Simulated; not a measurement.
# MgO: equation of state

The task here is to estimate one member of a computed series from the others.

The COD cell was measured well above room temperature, so it is larger than a cold one.

Computed with an electronic-structure code (DFT PBE, scalar-relativistic, unless a step's input says otherwise).

## Starting point

The structure is cubic, space group Fm-3m (No. 225). The conventional cell has a = 4.270 Å, b = 4.270 Å, c = 4.270 Å, α = 90.00°, β = 90.00°, γ = 90.00°. Around Mg (site symmetry m-3m) lie 6 O at 2.14 Å. O (site symmetry m-3m) is surrounded by 6 Mg at 2.14 Å.

Coordinates:

```
CELL_PARAMETERS angstrom
0.00000 2.13515 2.13515
2.13515 0.00000 2.13515
2.13515 2.13515 0.00000
ATOMIC_POSITIONS crystal
Mg 0.00000 0.00000 0.00000
O 0.50000 0.50000 0.50000
```

The structure is an experimental refinement, used without relaxation.

Atoms are numbered in the order of the input: Mg1, O2.

The first run:

input.yaml

```yaml
crystal:
  lattice:
    - [0.0, 2.0989540244, 2.0989540244]
    - [2.0989540244, 0.0, 2.0989540244]
    - [2.0989540244, 2.0989540244, 0.0]
  atoms:
    - { symbol: Mg, position: [0.0, 0.0, 0.0] }
    - { symbol: O, position: [0.5, 0.5, 0.5] }
kpoints:
  mp_grid: { grid: [10, 10, 10] }
scf:
  occupations: { method: fermi_dirac, width: 0.01 }
hamiltonian:
  xc: pbe
  pseudopotentials: { kind: all_electron, lapw: { basis_error: 0.0005 } }
output:
  forces: true
  stress: true
  eigenvalues: true
```

Steps of the session up to this table: Volume × 0.95, LAPW; Volume × 0.95, PAW; Volume × 0.95, crystal datasets; Volume × 0.975, LAPW; Volume × 0.975, PAW; Volume × 1.025, LAPW; Volume × 1.025, PAW; Volume × 1.05, LAPW; Volume × 1.05, PAW; Volume × 1.05, crystal datasets.

One of the session's tables, all rows but one given; the rest of the session is left out.

It belongs to the step «The equation of state». 

```
          method  volume (Å³/atom)  gap on the k mesh (eV)
            LAPW             9.247                    4.84
            LAPW             9.491                    4.59
            LAPW             9.734                    4.35
            LAPW             9.977                       ?
            LAPW            10.221                    3.91
             PAW             9.247                    4.84
             PAW             9.491                    4.59
             PAW             9.734                    4.35
             PAW             9.977                    4.13
             PAW            10.221                    3.92
crystal datasets             9.247                    4.84
crystal datasets             9.734                    4.35
crystal datasets            10.221                    3.91
```

Estimate the missing values for LAPW, 9.977.

The run gave: gap on the k mesh (eV): 4.12. In the column «gap on the k mesh (eV)» it lies between PAW, 10.221 (3.92) and PAW, 9.977 (4.13).

Limits of these values: Warnings in the runs' records: crystal datasets made.

Time and hardware: 12 timed runs behind this (inputs of 2 atoms) took 1.6 to 10 s of wall time each (median 4.8 s), on one thread (processor not recorded). The program was a development build.
